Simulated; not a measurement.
# NbAl3 under changes of volume

One of the cells (15.774 Å³/atom); the others are scaled copies at fixed shape and fractional positions:

```
Nb Al
1.0
    -1.91698    1.91698    4.29245
     1.91698   -1.91698    4.29245
     1.91698    1.91698   -4.29245
Nb Al
1 3
Cartesian
  0.0000 0.0000 0.0000
  1.9170 0.0000 2.1462
  0.0000 1.9170 2.1462
  0.0000 0.0000 4.2925
```

The cell comes from a database or a generator and needn't be the stable form of this composition.

```yaml
Program: an electronic-structure code
Functional: PBE
Potentials_or_basis: all-electron LAPW, scalar-relativistic
Cutoff: 207 eV (chosen from the basis error)
Basis_error_allowed: 0.001 eV/atom
k_mesh: 10 × 10 × 10
Occupations: fermi-dirac, width 0.05 eV
Spin: no spin polarisation
```

```tsv
volume (Å³/atom)	energy over the lowest point (meV/atom)	pressure (GPa)
14.828	?	?
15.143	20.02	7.9
15.459	7.69	4.7
15.774	1.20	1.9
16.089	0.00	-0.6
16.405	3.57	-2.9
16.720	11.47	-5.0
```

Question: What does the run at 14.828 Å³/atom give?

Answer: Energy over the lowest point 38.79 meV/atom; pressure 11.3 GPa.

Worked out: A Birch-Murnaghan fit of order 3 (a polynomial in V^(-2/3)) to the other rows has its minimum at 16.01 Å³/atom with B0 = V·E''(V) = 126 GPa and B' = 4.0 at fixed shape and positions, which overstates the stiffness. It gives 38.75 meV/atom at 14.828 Å³/atom, against the run's 38.79, and -dE/dV = 11.3 GPa, against 11.3.

Energies are extrapolated to zero smearing.

The runs don't all hold the same shells in valence.

Run times: 7 timed runs behind this (PBE single point; inputs of 4 atoms) needed 26 to 29 s of wall time each (median 28 s), on 2 threads of Arm Neoverse V1. Launch command: `dft run input.yaml --threads 2 --pin off --max-ram 6144MiB --backend cpu --events-out ev --progress --plain --runs-dir out`. The hosts were shared, so the times are rough. The program was a development build.
